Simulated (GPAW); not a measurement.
# NiO (Fm-3m) in GPAW: further runs, part 2 of 2

GPAW 26.7.0. The steps go on from the part before.

**3. Relaxation of cell and atoms, PBEsol, collinear spin, ferromagnetic start, target pressure 30 GPa, at which the enthalpy is minimised**

run.py reads:

```python
from ase import Atoms
from ase.filters import FrechetCellFilter
from ase.io import write
from ase.optimize import BFGS
from ase.units import GPa
from gpaw import GPAW, PW, setup_paths

setup_paths.insert(0, '.')

atoms = Atoms(['Ni', 'O'],
              cell=[[0.0, 2.0859016414, 2.0859016414],
                    [2.0859016414, 0.0, 2.0859016414],
                    [2.0859016414, 2.0859016414, 0.0]],
              scaled_positions=[[0.0, 0.0, 0.0],
                                [0.5, 0.5, 0.5]],
              pbc=True)
atoms.set_initial_magnetic_moments([1.0, 0.0])

calc = GPAW(mode=PW(800),
            xc='PBEsol',
            kpts={'size': (9, 9, 9), 'gamma': True},
            occupations={'name': 'fermi-dirac', 'width': 0.05},
            nbands=22,
            convergence={'density': 1e-05, 'forces': 0.0001},
            maxiter=150,
            txt='gpaw.txt')
atoms.calc = calc
opt = BFGS(FrechetCellFilter(atoms, scalar_pressure=30 * GPa), trajectory='relax.traj', logfile='-')
done = opt.run(fmax=0.02, steps=60)
calc.write('gs.gpw')
write('result.traj', atoms)
print('Converged:', done)
print('Cell:', atoms.cell.cellpar().round(4))
print('Volume:', round(atoms.get_volume(), 4))
print(atoms.get_scaled_positions().round(5))
```

Potentials or basis: PAW data sets generated in the run's folder for this functional, pw.

Launch:

```sh
$ gpaw-setup -f PBEsol Ni O
$ OMP_NUM_THREADS=1 python run.py
```

gpaw.txt:

```text
__  _  _
 | _ |_)|_||  |
 |__||  | ||/\| - 26.7.0

Input parameters:
  mode=PW(ecut=800.0),
  convergence={'density': 1e-05, 'forces': 0.0001},
  kpts=MonkhorstPack(size=(9, 9, 9), gamma=True),
  maxiter=150,
  nbands=22,
  occupations=Occupations(name='fermi-dirac', width=0.05),
  xc=XC(name='PBEsol')

Diagonalizing LCAO Hamiltonian
Converting LCAO to pw mode

              O

       Ni

Atoms  # Å, Bohr magnetons
|   | symbol |        x |        y |        z |    initial magnetic moments |
|---|--------|----------|----------|----------|-----------------------------|
| 0 |     Ni | 0.000000 | 0.000000 | 0.000000 | ( 0.0000,  0.0000,  1.0000) |
| 1 |      O | 2.085902 | 2.085902 | 2.085902 | ( 0.0000,  0.0000,  0.0000) |

Unit cell  # Å
| periodic |        x |        y |        z |  lengths |    angles |
|----------|----------|----------|----------|----------|-----------|
|      yes | 0.000000 | 2.085902 | 2.085902 | 2.949910 | 60.000000 |
|      yes | 2.085902 | 0.000000 | 2.085902 | 2.949910 | 60.000000 |
|      yes | 2.085902 | 2.085902 | 0.000000 | 2.949910 | 60.000000 |

Number of symmetries: 48
Symmetry operations  # r_c * U_cc + t_c -> r_c
|    | kind |            matrix            |
|----|------|------------------------------|
|  0 |  σ   |  1, 0, 0,  1, 0,-1,  1,-1, 0 |
|  1 |  C2  |  1, 0, 0,  1,-1, 0,  1, 0,-1 |
|  2 |  E   |  1, 0, 0,  0, 1, 0,  0, 0, 1 |
|  3 |  σ   |  1, 0, 0,  0, 0, 1,  0, 1, 0 |
|  4 |  C4  |  1, 0,-1,  1, 0, 0,  1,-1, 0 |
|  5 |  S6  |  1, 0,-1,  1,-1, 0,  1, 0, 0 |
|  6 |  σ   |  1, 0,-1,  0, 1,-1,  0, 0,-1 |
|  7 |  C3  |  1, 0,-1,  0, 0,-1,  0, 1,-1 |
|  8 |  S6  |  1,-1, 0,  1, 0, 0,  1, 0,-1 |
[... 244 lines left out ...]
No gap
No difference between direct/indirect transitions

Stress tensor  # eV/Ang^3
|        x |         y |         z |
|----------|-----------|-----------|
| 0.028053 |  0.000000 |  0.000000 |
| 0.000000 |  0.028053 | -0.000000 |
| 0.000000 | -0.000000 |  0.028053 |

Forces  # eV/Ang
|       x |        y |        z |
|---------|----------|----------|
| 0.00000 | -0.00000 |  0.00000 |  # Ni   0
| 0.00000 | -0.00000 | -0.00000 |  # O    1

Interpolating wave functions to new cell

              O

[... 577 lines left out ...]
       Ni

Atoms  # Å, Bohr magnetons
|   | symbol |        x |        y |        z |    initial magnetic moments |
|---|--------|----------|----------|----------|-----------------------------|
| 0 |     Ni | 0.000000 | 0.000000 | 0.000000 | ( 0.0000,  0.0000,  0.7064) |
| 1 |      O | 1.999235 | 1.999235 | 1.999235 | ( 0.0000,  0.0000,  0.0924) |

Unit cell  # Å
| periodic |         x |        y |        z |  lengths |    angles |
|----------|-----------|----------|----------|----------|-----------|
|      yes | -0.000000 | 1.999235 | 1.999235 | 2.827345 | 60.000000 |
|      yes |  1.999235 | 0.000000 | 1.999235 | 2.827345 | 60.000000 |
|      yes |  1.999235 | 1.999235 | 0.000000 | 2.827345 | 60.000000 |

Number of symmetries: 48
Symmetry operations  # r_c * U_cc + t_c -> r_c
|    | kind |            matrix            |
|----|------|------------------------------|
|  0 |  σ   |  1, 0, 0,  1, 0,-1,  1,-1, 0 |
|  1 |  C2  |  1, 0, 0,  1,-1, 0,  1, 0,-1 |
|  2 |  E   |  1, 0, 0,  0, 1, 0,  0, 0, 1 |
|  3 |  σ   |  1, 0, 0,  0, 0, 1,  0, 1, 0 |
|  4 |  C4  |  1, 0,-1,  1, 0, 0,  1,-1, 0 |
|  5 |  S6  |  1, 0,-1,  1,-1, 0,  1, 0, 0 |
|  6 |  σ   |  1, 0,-1,  0, 1,-1,  0, 0,-1 |
|  7 |  C3  |  1, 0,-1,  0, 0,-1,  0, 1,-1 |
|  8 |  S6  |  1,-1, 0,  1, 0, 0,  1, 0,-1 |
[... 243 lines left out ...]
Stress tensor  # eV/Ang^3
|         x |         y |         z |
|-----------|-----------|-----------|
| -0.183165 | -0.000000 | -0.000000 |
| -0.000000 | -0.183165 | -0.000000 |
| -0.000000 | -0.000000 | -0.183165 |

Forces  # eV/Ang
|        x |       y |        z |
|----------|---------|----------|
| -0.00000 | 0.00000 |  0.00000 |  # Ni   0
| -0.00000 | 0.00000 | -0.00000 |  # O    1

Interpolating wave functions to new cell

              O

       Ni

Atoms  # Å, Bohr magnetons
|   | symbol |         x |        y |        z |    initial magnetic moments |
|---|--------|-----------|----------|----------|-----------------------------|
| 0 |     Ni | -0.000000 | 0.000000 | 0.000000 | ( 0.0000,  0.0000,  0.7558) |
| 1 |      O |  1.998024 | 1.998024 | 1.998024 | ( 0.0000,  0.0000,  0.0973) |

Unit cell  # Å
| periodic |         x |        y |        z |  lengths |    angles |
|----------|-----------|----------|----------|----------|-----------|
|      yes | -0.000000 | 1.998024 | 1.998024 | 2.825633 | 60.000000 |
|      yes |  1.998024 | 0.000000 | 1.998024 | 2.825633 | 60.000000 |
|      yes |  1.998024 | 1.998024 | 0.000000 | 2.825633 | 60.000000 |

Number of symmetries: 48
Symmetry operations  # r_c * U_cc + t_c -> r_c
|    | kind |            matrix            |
|----|------|------------------------------|
|  0 |  σ   |  1, 0, 0,  1, 0,-1,  1,-1, 0 |
|  1 |  C2  |  1, 0, 0,  1,-1, 0,  1, 0,-1 |
|  2 |  E   |  1, 0, 0,  0, 1, 0,  0, 0, 1 |
|  3 |  σ   |  1, 0, 0,  0, 0, 1,  0, 1, 0 |
|  4 |  C4  |  1, 0,-1,  1, 0, 0,  1,-1, 0 |
|  5 |  S6  |  1, 0,-1,  1,-1, 0,  1, 0, 0 |
|  6 |  σ   |  1, 0,-1,  0, 1,-1,  0, 0,-1 |
|  7 |  C3  |  1, 0,-1,  0, 0,-1,  0, 1,-1 |
|  8 |  S6  |  1,-1, 0,  1, 0, 0,  1, 0,-1 |
[... 241 lines left out ...]
Stress tensor  # eV/Ang^3
|         x |         y |         z |
|-----------|-----------|-----------|
| -0.187193 | -0.000000 | -0.000000 |
| -0.000000 | -0.187193 |  0.000000 |
| -0.000000 |  0.000000 | -0.187193 |

Forces  # eV/Ang
|       x |       y |        z |
|---------|---------|----------|
| 0.00000 | 0.00000 | -0.00000 |  # Ni   0
| 0.00000 | 0.00000 | -0.00000 |  # O    1

# Writing to gs.gpw (mode='')
```

stdout:

```text
Step          Energy          fmax
BFGS:    0      -10.845020        1.953988
BFGS:    1      -10.985972        1.405258
BFGS:    2      -11.104133        0.358392
BFGS:    3      -11.111586        0.032602
BFGS:    4      -11.111613        0.000414
Converged: True
Cell: [ 2.8256  2.8256  2.8256 60.     60.     60.    ]
Volume: 15.9526
[[0.  0.  0. ]
 [0.5 0.5 0.5]]
```

Results:

* Free energy: -14.0987 eV
* Relaxed volume: 7.98 Å³/atom
* Relaxed cell: a = 2.826 Å, b = 2.826 Å, c = 2.826 Å, α = 60.00°, β = 60.00°, γ = 60.00°
* Space group after relaxing (to 0.05 Å): Fm-3m (No. 225)
* Energy change on relaxing (the enthalpy is what falls): +71.9 meV/atom
* Ionic steps: 5
* Pressure after relaxing: 30.0 GPa
* Band gap on the k mesh: none (metal or under the smearing width)
* Net moment: 0.88 μB per cell
* Site moments: Ni +0.75; O +0.10 μB

Step by step:
| step | energy change (eV) | largest force (eV/Å) | pressure (GPa) | volume (Å³) |
| --- | --- | --- | --- | --- |
| 1 | 0.0000 | 0.0000 | -4.49 | 18.15 |
| 2 | -0.0027 | 0.0000 | 4.13 | 17.41 |
| 3 | 0.2105 | 0.0000 | 37.34 | 15.64 |
| 4 | 0.1383 | 0.0000 | 29.35 | 15.98 |
| 5 | 0.1437 | 0.0000 | 29.99 | 15.95 |

Final structure:
```
Ni O
1.0
     0.00000    1.99802    1.99802
     1.99802    0.00000    1.99802
     1.99802    1.99802    0.00000
Ni O
1 1
Direct
  0.00000 0.00000 0.00000
  0.50000 0.50000 0.50000
```

Levels at points of the mesh, in eV from the Fermi level:
Spin up:
```csv
k point,band 8,band 9,band 10,band 11,band 12,band 13,band 14,band 15,band 16,band 17
"(0.00, 0.00, 0.00)",-2.74,-2.74,-2.74,-2.71,-2.71,2.00,17.67,19.60,19.60,19.60
```
Spin down:
```csv
k point,band 9,band 10,band 11,band 12,band 13,band 14
"(0.00, 0.00, 0.00)",-2.28,-2.28,-1.51,-1.51,2.19,17.66
```

Caveat: each step starts from the last one's moments, so a moment once lost doesn't come back; the stock nickel data set gives pressures a few GPa off other programs; the real-space grid changes only in steps as the cell moves; a cell with one magnetic atom can't hold antiferromagnetic order, which such compounds often take; semilocal functionals often make such compounds metallic where correlation or magnetic order opens a gap, which also shifts bond lengths. With open d or f shells a metallic result of PBEsol can be an artefact of self-interaction; +U or a hybrid may open a gap.

**4. Relaxation of cell and atoms, PBEsol, collinear spin, ferromagnetic start**

run.py: that of step 3 with these lines changed.

```diff
@@ -4,3 +4,2 @@
 from ase.optimize import BFGS
-from ase.units import GPa
 from gpaw import GPAW, PW, setup_paths
@@ -27,3 +26,3 @@
 atoms.calc = calc
-opt = BFGS(FrechetCellFilter(atoms, scalar_pressure=30 * GPa), trajectory='relax.traj', logfile='-')
+opt = BFGS(FrechetCellFilter(atoms), trajectory='relax.traj', logfile='-')
 done = opt.run(fmax=0.02, steps=60)
```

Launch:

```sh
$ gpaw-setup -f PBEsol Ni O
$ OMP_NUM_THREADS=1 python run.py
```

The run converged. Its results:

```
Free energy                            : -14.2498 eV
Relaxed volume                         : 8.87 Å³/atom
Relaxed cell                           : a = 2.927 Å, b = 2.927 Å, c = 2.927 Å, α = 60.00°, β = 60.00°, γ = 60.00°
Space group after relaxing (to 0.05 Å) : Fm-3m (No. 225)
Energy gained by relaxing              : 3.5 meV/atom
Ionic steps                            : 4
Pressure after relaxing                : -0.1 GPa
Band gap on the k mesh                 : none (metal or under the smearing width)
Net moment                             : 1.09 μB per cell
Site moments                           : Ni +0.93; O +0.11 μB
```

Step by step:
```tsv
step	energy change (eV)	largest force (eV/Å)	pressure (GPa)	volume (Å³)
1	0.0000	0.0000	-4.49	18.15
2	-0.0028	0.0000	-3.65	18.05
3	-0.0067	0.0000	1.04	17.64
4	-0.0069	0.0000	-0.06	17.73
```

Final structure:
```
CELL_PARAMETERS angstrom
0.00000 2.06967 2.06967
2.06967 0.00000 2.06967
2.06967 2.06967 0.00000
ATOMIC_POSITIONS crystal
Ni 0.00000 0.00000 0.00000
O 0.50000 0.50000 0.50000
```

Levels at points of the mesh, in eV from the Fermi level:
Spin up:
```tsv
k point	band 10	band 11	band 12	band 13	band 14	band 15
(0.00, 0.00, 0.00)	-2.44	-2.44	-2.44	1.37	17.41	18.80
```
Spin down:
| k point | band 9 | band 10 | band 11 | band 12 | band 13 | band 14 |
| --- | --- | --- | --- | --- | --- | --- |
| (0.00, 0.00, 0.00) | -1.87 | -1.87 | -1.11 | -1.11 | 1.58 | 17.39 |

Caveat: each step starts from the last one's moments, so a moment once lost doesn't come back; the stock nickel data set gives pressures a few GPa off other programs; the real-space grid changes only in steps as the cell moves; a cell with one magnetic atom can't hold antiferromagnetic order, which such compounds often take; semilocal functionals often make such compounds metallic where correlation or magnetic order opens a gap, which also shifts bond lengths. With open d or f shells a metallic result of PBEsol can be an artefact of self-interaction; +U or a hybrid may open a gap.

**5. Overview**

| cell | target pressure | gap on the mesh (eV) | pressure (GPa) | moment (μB) |
| --- | --- | --- | --- | --- |
| relaxed to 20 GPa | 20 GPa | none | 20.0 | 0.93 |
| relaxed to 30 GPa | 30 GPa | none | 30.0 | 0.88 |
| relaxed | - | none | -0.1 | 1.09 |

Alike in all rows: task relaxation of cell and atoms; level PBEsol; potentials or basis PAW data sets generated in the run's folder for this functional, pw; spin collinear, ferromagnetic start; k mesh 9 × 9 × 9; cutoff (eV) 800; smearing fermi-dirac 0.05 eV.

Caveats: each step starts from the last one's moments, so a moment once lost doesn't come back; the stock nickel data set gives pressures a few GPa off other programs; the real-space grid changes only in steps as the cell moves; a cell with one magnetic atom can't hold antiferromagnetic order, which such compounds often take; semilocal functionals often make such compounds metallic where correlation or magnetic order opens a gap, which also shifts bond lengths.

Absolute energies hang on the potentials; compare differences alone.
